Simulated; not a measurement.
## NbRu under changes of volume

One of the cells (16.155 Å³/atom); the others are scaled copies at fixed shape and fractional positions:

```
CELL_PARAMETERS angstrom
2.32893 -1.63712 0.00000
2.32893 1.63712 0.00000
-0.01449 0.00000 4.23709
ATOMIC_POSITIONS crystal
Ru 0.50000 0.50000 0.50000
Nb 0.00000 0.00000 0.00000
```

The cell comes from a database or a generator and needn't be the stable form of this composition.

| Quantity | Value |
| --- | --- |
| Program | unnamed code |
| Functional | PBEsol |
| Potentials or basis | all-electron LAPW, scalar-relativistic |
| Cutoff | 282 eV (chosen from the basis error) |
| Basis error allowed | 0.0005 eV/atom |
| k mesh | 10 × 10 × 6 |
| Occupations | fermi-dirac, width 0.05 eV |
| Spin | no spin polarisation |

```csv
volume (Å³/atom),energy over the lowest point (meV/atom),pressure (GPa)
15.186,3.02,4.3
15.509,0.00,-1.1
15.832,7.29,-5.9
16.155,23.79,-10.2
16.478,48.53,-14.1
16.801,?,?
17.124,119.28,-20.6
```

**Question.** What does the run at 16.801 Å³/atom give?

**Answer.** Energy over the lowest point 80.63 meV/atom; pressure -17.5 GPa.

Worked out: A Birch-Murnaghan fit of order 3 (a polynomial in V^(-2/3)) to the other rows has its minimum at 15.44 Å³/atom with B0 = V·E''(V) = 250 GPa and B' = 4.4 at fixed shape and positions, which overstates the stiffness. It gives 80.62 meV/atom at 16.801 Å³/atom, against the run's 80.63, and -dE/dV = -17.6 GPa, against -17.5.

Energies are extrapolated to zero smearing.

The runs don't all hold the same shells in valence.

Cost: 7 timed runs behind this (PBEsol single point; inputs of 2 atoms) took 44 to 58 s of wall time each (median 50 s), on one thread of AMD EPYC 7R43 (Zen 3). Launch command: `dft run input.yaml --threads 1 --pin off --max-ram 3072MiB --backend cpu --events-out ev --progress --plain --runs-dir out`. The hosts were shared with other jobs. The program was a development build.
